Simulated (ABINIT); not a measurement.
# K (Im-3m) in ABINIT: equation of state

How stiff is K in PBE, and what volume does it want? The cell is scaled to several volumes.

Program: ABINIT 10.8.3 (patched build). These are calculated values, not measurements. Logs are shortened: lines on timing, memory, paths and dates and some standing lists are left out, and cuts for length are marked. The log counts tension as positive stress, the text compression.

**1. The structure**

The structure is cubic, space group Im-3m (No. 229). Conventional cell: a = 5.395 Å, b = 5.395 Å, c = 5.395 Å, α = 90.00°, β = 90.00°, γ = 90.00°.

**2. Equation of state, PBE**

Input file run.abi:

```
# Datasets: one volume each
ndtset 7
getwfk -1
scalecart1 3*0.9795861087
scalecart2 3*0.9864848297
scalecart3 3*0.9932883884
scalecart4 3*1.0000000000
scalecart5 3*1.0066227096
scalecart6 3*1.0131594038
scalecart7 3*1.0196128224

# Pseudopotentials
pp_dirpath "./"
pseudos "K.GGA_PBE-JTH.xml"

# Structure
acell 8.8293832596 8.8293832596 8.8293832596
rprim
    -0.5773502692     0.5773502692     0.5773502692
     0.5773502692    -0.5773502692     0.5773502692
     0.5773502692     0.5773502692    -0.5773502692
ntypat 1
znucl 19
natom 1
typat 1
xred
     0.0000000000     0.0000000000     0.0000000000

# Plane-wave basis
ecut 16.0
pawecutdg 32.0

# k points
kptopt 1
ngkpt 7 7 7
nshiftk 1
shiftk 0.0 0.0 0.0

# Exchange and correlation
ixc 11

# Bands and occupations
nband 9
occopt 3
tsmear 0.00183747

# SCF cycle
nstep 100
tolvrs 1.0e-9

# Output
iomode 3
prtwf 1
prtden 0
prteig 0
prtebands 0
enunit 1
```

Potentials or basis: JTH PAW PBE v2.0.

Run with:

```console
$ abinit run.abi > log 2>&1
```

run.abo:

```text
.Version 10.8.3 of ABINIT
 DATASET    1 : space group Im -3 m (#229); Bravais cI (body-center cubic)
================================================================================
 Values of the parameters that define the memory need for DATASET  1.
     intxc =       0    ionmov =       0      iscf =      17    lmnmax =      13
     lnmax =       5     mgfft =      32  mpssoang =       3    mqgrid =    3001
     natom =       1  nloc_mem =       2    nspden =       1   nspinor =       1
    nsppol =       1      nsym =      48    n1xccc =       1    ntypat =       1
    occopt =       3   xclevel =       2
       mpw =        1541          nfft =       32768          nkpt =          20
 PAW method is used; the additional fine FFT grid is defined by:
   mgfftf=        48    nfftf =    110592
================================================================================
================================================================================
[... 71 lines left out ...]
 DATASET    7 : space group Im -3 m (#229); Bravais cI (body-center cubic)
================================================================================
 Values of the parameters that define the memory need for DATASET  7.
     intxc =       0    ionmov =       0      iscf =      17    lmnmax =      13
     lnmax =       5     mgfft =      36  mpssoang =       3    mqgrid =    3001
     natom =       1  nloc_mem =       2    nspden =       1   nspinor =       1
    nsppol =       1      nsym =      48    n1xccc =       1    ntypat =       1
    occopt =       3   xclevel =       2
       mpw =        1737          nfft =       46656          nkpt =          20
 PAW method is used; the additional fine FFT grid is defined by:
   mgfftf=        48    nfftf =    110592
================================================================================
================================================================================

--------------------------------------------------------------------------------
------------- Echo of variables that govern the present computation ------------
--------------------------------------------------------------------------------
 -outvars: echo values of preprocessed input variables --------
            acell      8.8293832596E+00  8.8293832596E+00  8.8293832596E+00 Bohr
              amu      3.90983000E+01
             ecut      1.60000000E+01 Hartree
           enunit           1
           getwfk          -1
              ixc          11
           jdtset        1    2    3    4    5    6    7
         kptrlatt        7    0    0      0    7    0      0    0    7
          kptrlen1     6.05439883E+01
          kptrlen2     6.09703685E+01
          kptrlen3     6.13908671E+01
          kptrlen4     6.18056828E+01
          kptrlen5     6.22150039E+01
          kptrlen6     6.26190088E+01
          kptrlen7     6.30178667E+01
            natom           1
            nband           9
           ndtset           7
            ngfft1         32      32      32
            ngfft2         32      32      32
            ngfft3         32      32      32
            ngfft4         32      32      32
            ngfft5         32      32      32
            ngfft6         36      36      36
            ngfft7         36      36      36
          ngfftdg          48      48      48
             nkpt          20
            nstep         100
             nsym          48
           ntypat           1
           occopt           3
        pawecutdg      3.20000000E+01 Hartree
         pawxcdev           0
           prtden           0
        prtebands           0
           prteig           0
            rprim1    -5.6556430356E-01  5.6556430356E-01  5.6556430356E-01
                       5.6556430356E-01 -5.6556430356E-01  5.6556430356E-01
                       5.6556430356E-01  5.6556430356E-01 -5.6556430356E-01
            rprim2    -5.6954728199E-01  5.6954728199E-01  5.6954728199E-01
                       5.6954728199E-01 -5.6954728199E-01  5.6954728199E-01
                       5.6954728199E-01  5.6954728199E-01 -5.6954728199E-01
            rprim3    -5.7347531844E-01  5.7347531844E-01  5.7347531844E-01
                       5.7347531844E-01 -5.7347531844E-01  5.7347531844E-01
                       5.7347531844E-01  5.7347531844E-01 -5.7347531844E-01
            rprim4    -5.7735026920E-01  5.7735026920E-01  5.7735026920E-01
                       5.7735026920E-01 -5.7735026920E-01  5.7735026920E-01
                       5.7735026920E-01  5.7735026920E-01 -5.7735026920E-01
            rprim5    -5.8117389237E-01  5.8117389237E-01  5.8117389237E-01
                       5.8117389237E-01 -5.8117389237E-01  5.8117389237E-01
                       5.8117389237E-01  5.8117389237E-01 -5.8117389237E-01
            rprim6    -5.8494785453E-01  5.8494785453E-01  5.8494785453E-01
                       5.8494785453E-01 -5.8494785453E-01  5.8494785453E-01
                       5.8494785453E-01  5.8494785453E-01 -5.8494785453E-01
            rprim7    -5.8867373749E-01  5.8867373749E-01  5.8867373749E-01
                       5.8867373749E-01 -5.8867373749E-01  5.8867373749E-01
                       5.8867373749E-01  5.8867373749E-01 -5.8867373749E-01
          spgroup         229
           tolvrs      1.00000000E-09
           tsmear      1.83747000E-03 Hartree
            typat      1
           useylm           1
            znucl       19.00000

================================================================================

 chkinp: Checking input parameters for consistency, jdtset=   1.

 chkinp: Checking input parameters for consistency, jdtset=   2.
[... 40 lines left out ...]
 getcut: wavevector=  0.0000  0.0000  0.0000  ngfft=  48  48  48
         ecut(hartree)=     32.000   => boxcut(ratio)=   2.17936

--- Pseudopotential description ------------------------------------------------
- pspini: atom type   1  psp file is ./K.GGA_PBE-JTH.xml
 Pseudopotential format is: paw10
 basis_size (lnmax)=  5 (lmn_size= 13), orbitals=   0   0   1   1   2
 Spheres core radius: rc_sph= 2.10865939
 Shapefunction is SIN type: shapef(r)=[sin(pi*r/rshp)/(pi*r/rshp)]**2
 Radius for shape functions =  2.00653367
 Compensation charge density is not taken into account in XC energy/potential

   1.15077056E+02                                ecore*ucvol(ha*bohr**3)
--------------------------------------------------------------------------------

[... 856 lines left out ...]
 getcut: wavevector=  0.0000  0.0000  0.0000  ngfft=  36  36  36
         ecut(hartree)=     16.000   => boxcut(ratio)=   2.23496

 getcut : COMMENT -
  Note that boxcut > 2.2 ; recall that boxcut=Gcut(box)/Gcut(sphere) = 2
  is sufficient for exact treatment of convolution.
  Such a large boxcut is a waste : you could raise ecut
  e.g. ecut=   19.980137 Hartrees makes boxcut=2

 Fine grid specifications (used for densities):

 getcut: wavevector=  0.0000  0.0000  0.0000  ngfft=  48  48  48
         ecut(hartree)=     32.000   => boxcut(ratio)=   2.10714
--------------------------------------------------------------------------------
[... 165 lines left out ...]
 getcut: wavevector=  0.0000  0.0000  0.0000  ngfft=  36  36  36
         ecut(hartree)=     16.000   => boxcut(ratio)=   2.22081

 getcut : COMMENT -
  Note that boxcut > 2.2 ; recall that boxcut=Gcut(box)/Gcut(sphere) = 2
  is sufficient for exact treatment of convolution.
  Such a large boxcut is a waste : you could raise ecut
  e.g. ecut=   19.728018 Hartrees makes boxcut=2

 Fine grid specifications (used for densities):

 getcut: wavevector=  0.0000  0.0000  0.0000  ngfft=  48  48  48
         ecut(hartree)=     32.000   => boxcut(ratio)=   2.09380
--------------------------------------------------------------------------------
[... 134 lines left out ...]
-Cartesian components of stress tensor (GPa)         [Pressure= -3.8098E-01 GPa]
- sigma(1 1)=  3.80979826E-01  sigma(3 2)=  0.00000000E+00
- sigma(2 2)=  3.80979826E-01  sigma(3 1)=  0.00000000E+00
- sigma(3 3)=  3.80979826E-01  sigma(2 1)=  0.00000000E+00

== END DATASET(S) ==============================================================
================================================================================

 -outvars: echo values of variables after computation  --------
            acell      8.8293832596E+00  8.8293832596E+00  8.8293832596E+00 Bohr
           etotal1    -2.8519667358E+01
           etotal2    -2.8519652644E+01
           etotal3    -2.8519612987E+01
           etotal4    -2.8519551333E+01
           etotal5    -2.8519469506E+01
           etotal6    -2.8519369057E+01
           etotal7    -2.8519252582E+01
            fcart1    -0.0000000000E+00 -0.0000000000E+00 -0.0000000000E+00
            fcart2    -0.0000000000E+00 -0.0000000000E+00 -0.0000000000E+00
            fcart3    -0.0000000000E+00 -0.0000000000E+00 -0.0000000000E+00
            fcart4    -0.0000000000E+00 -0.0000000000E+00 -0.0000000000E+00
            fcart5    -0.0000000000E+00 -0.0000000000E+00 -0.0000000000E+00
            fcart6    -0.0000000000E+00 -0.0000000000E+00 -0.0000000000E+00
            fcart7    -0.0000000000E+00 -0.0000000000E+00 -0.0000000000E+00
            rprim1    -5.6556430356E-01  5.6556430356E-01  5.6556430356E-01
                       5.6556430356E-01 -5.6556430356E-01  5.6556430356E-01
                       5.6556430356E-01  5.6556430356E-01 -5.6556430356E-01
[... 17 lines left out ...]
                       5.8867373749E-01  5.8867373749E-01 -5.8867373749E-01
           strten1     1.5580418631E-06  1.5580418631E-06  1.5580418631E-06
                       0.0000000000E+00  0.0000000000E+00  0.0000000000E+00
           strten2     3.9770685460E-06  3.9770685460E-06  3.9770685460E-06
                       0.0000000000E+00  0.0000000000E+00  0.0000000000E+00
           strten3     6.1201592357E-06  6.1201592357E-06  6.1201592357E-06
                       0.0000000000E+00  0.0000000000E+00  0.0000000000E+00
           strten4     8.0761386548E-06  8.0761386548E-06  8.0761386548E-06
                       0.0000000000E+00  0.0000000000E+00  0.0000000000E+00
           strten5     9.8895354321E-06  9.8895354321E-06  9.8895354321E-06
                       0.0000000000E+00  0.0000000000E+00  0.0000000000E+00
           strten6     1.1503016068E-05  1.1503016068E-05  1.1503016068E-05
                       0.0000000000E+00  0.0000000000E+00  0.0000000000E+00
           strten7     1.2949241085E-05  1.2949241085E-05  1.2949241085E-05
                       0.0000000000E+00  0.0000000000E+00  0.0000000000E+00
 Calculation completed.
```

It took 59 s on 1 thread of Arm Neoverse V1, shared host; peak memory 0.14 GiB.

Results:

```yaml
Equilibrium_volume: "73.72 Å³/atom (rough: see the caveat)"
Bulk_modulus: 3.6 GPa (rough)
```

Energy against volume, from the lowest point:
```tsv
volume (Å³/atom)	energy (meV/atom)
73.807	0.00
75.378	0.40
76.948	1.48
78.519	3.16
80.089	5.38
81.659	8.12
83.230	11.29
```

Caveat: pressures at fixed basis lie under the slope of the energies; the minimum lies near or beyond the end of the volumes run.
